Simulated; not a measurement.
Input of a run:

input.yaml

```yaml
crystal:
  lattice:
    - [2.8795009639, 0.0, 0.0]
    - [0.039072758, 2.8792794796, 0.0]
    - [0.0174953863, 0.0172449008, 5.1763391994]
  atoms:
    - { symbol: Cu, position: [0.0, 0.5, 0.0] }
    - { symbol: Cu, position: [0.5, 0.0, 0.5] }
    - { symbol: O, position: [0.99842397, 0.00167178, 0.7498871] }
    - { symbol: O, position: [0.00157603, 0.99832822, 0.2501129] }
hamiltonian:
  xc: revpbe
  pseudopotentials: { kind: paw }
kpoints:
  mp_grid: { grid: [9, 9, 5] }
scf:
  occupations: { method: fermi_dirac, width: 0.05 }
output:
  forces: true
  stress: true
  eigenvalues: true
relax:
  f_tol: 0.01
  max_steps: 40
  cell: { stress_tol: 0.05 }
```

Potentials or basis: built-in PAW.

Run with:

```console
$ dft run input.yaml --threads 2 --pin off --max-ram 5632MiB --backend cpu --events-out ev --progress --plain --runs-dir out
```

(1) Estimate the space group after relaxing (to 0.05 Å).

(2) Estimate the relaxed cell.

(3) Predict the band gap on the k mesh.

(4) What does it give for the relaxed volume?

Answers

(1) P4_2/mmc (No. 131).

(2) a = 2.979 Å, b = 2.979 Å, c = 5.180 Å, α = 89.97°, β = 89.97°, γ = 89.87°.

(3) none (metal or under the smearing width).

(4) 11.49 Å³/atom.

Caveat: the pressure holds a Pulay correction of +0.6 GPa for the finite cutoff; the run has no spin polarisation; semilocal functionals often make such compounds metallic where correlation or magnetic order opens a gap, which also shifts bond lengths; the PAW data sets come from PBE, with cores solved anew for the run's functional, which leaves a small shift of forces and pressure.

A run of the revPBE cell relaxation behind this (4 atoms in its input) needed 64 s (wall time) on 2 threads of Arm Neoverse V1, with a peak memory of 0.49 GiB. The host was shared, so the time is rough. The program was a development build.
